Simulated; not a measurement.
Crystal: CsBr.

```
Cs Br
1.0
     4.32562    0.00000    0.00000
     0.00000    4.32562    0.00000
     0.00000    0.00000    4.32562
Cs Br
1 1
Cartesian
  0.0000 0.0000 0.0000
  2.1628 2.1628 2.1628
```

The cell comes from a database or a generator and needn't be the stable form of this composition.

* Program: an electronic-structure code
* Task: relaxation of cell and atoms
* Functional: BLYP
* Potentials or basis: all-electron LAPW, scalar-relativistic
* Basis error allowed: 0.001 eV/atom
* k mesh: 6 × 6 × 6
* Occupations: fermi-dirac, width 0.05 eV
* Spin: no spin polarisation

At the start: volume 40.47 Å³/atom.

Question: How do energy, volume and symmetry change on relaxing?

Answer: Over 5 steps the energy falls by 28.3 meV/atom and the volume is 45.98 Å³/atom (+13.6 %); space group Pm-3m (No. 221, to 0.05 Å).

The path:
```
step  energy change (eV)  largest force (eV/Å)  volume (Å³)
   1              0.0000                0.0000        80.94
   2             -0.0355                0.0000        84.98
   3             -0.0557                0.0000        90.57
   4             -0.0566                0.0000        91.96
   5             -0.0566                0.0000        91.96
```

Final structure:
```
Cs Br
1.0
     4.51375    0.00000    0.00000
     0.00000    4.51375    0.00000
     0.00000    0.00000    4.51375
Cs Br
1 1
Cartesian
  0.0000 0.0000 0.0000
  2.2569 2.2569 2.2569
```

Run time: the BLYP cell relaxation behind this (2 atoms in its input) took 13 s on one thread of Arm Neoverse V2, with a peak memory of 0.25 GiB. Command: `dft run input.yaml --threads 1 --pin off --max-ram 3072MiB --backend cpu --events-out ev --progress --plain --runs-dir out`. The host was shared, and the program was a development build.
